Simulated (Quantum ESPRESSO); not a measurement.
TiAs:

```
As Ti
1.0
     3.68019    0.00000    0.00000
    -1.84009    3.18714    0.00000
     0.00000    0.00000    6.02367
As Ti
2 2
Direct
  0.33333 0.66667 0.25000
  0.66667 0.33333 0.75000
  0.00000 0.00000 0.00000
  0.00000 0.00000 0.50000
```

The cell is a database's computed one.

* Program: Quantum ESPRESSO 7.5
* Task: relaxation of cell and atoms
* Functional: PBEsol
* Dispersion: D4
* Potentials or basis: GBRV 1.5 PBEsol
* Cutoff: 612 eV
* Density cutoff: 4898 eV
* k mesh: 8 × 8 × 5
* Occupations: fermi-dirac, width 0.05 eV
* Spin: no spin polarisation

At the start: pressure -4.9 GPa; volume 17.66 Å³/atom.

Task: Where does the relaxation end?

Result: Over 9 steps the energy falls by 15.1 meV/atom and the volume is 16.88 Å³/atom (-4.5 %); space group P6_3/mmc (No. 194, to 0.05 Å).

The path:
```tsv
step	energy change (eV)	largest force (eV/Å)	pressure (GPa)	volume (Å³)
1	0.0000	0.0000	-4.92	70.65
2	-0.0120	0.0000	-4.28	70.24
3	-0.0476	0.0000	0.49	67.59
4	-0.0484	0.0000	0.22	67.72
5	-0.0513	0.0000	-0.45	68.01
6	-0.0552	0.0000	-0.90	68.15
7	-0.0590	0.0000	-0.83	67.98
8	-0.0603	0.0000	-0.33	67.65
9	-0.0604	0.0000	-0.05	67.51
```

Final structure:
```
CELL_PARAMETERS angstrom
3.57156 0.00000 0.00000
-1.78578 3.09306 0.00000
0.00000 0.00000 6.11070
ATOMIC_POSITIONS crystal
As 0.33333 0.66667 0.25000
As 0.66667 0.33333 0.75000
Ti 0.00000 0.00000 0.00000
Ti 0.00000 0.00000 0.50000
```

Caveat: pairwise dispersion overbinds metals, which lowers pressure and volume.

Timing: the PBEsol+D4 cell relaxation behind this (4 atoms in its input) took 4 min of wall time on 2 MPI ranks of Arm Neoverse V1. The host was shared with other jobs, which can slow a run.
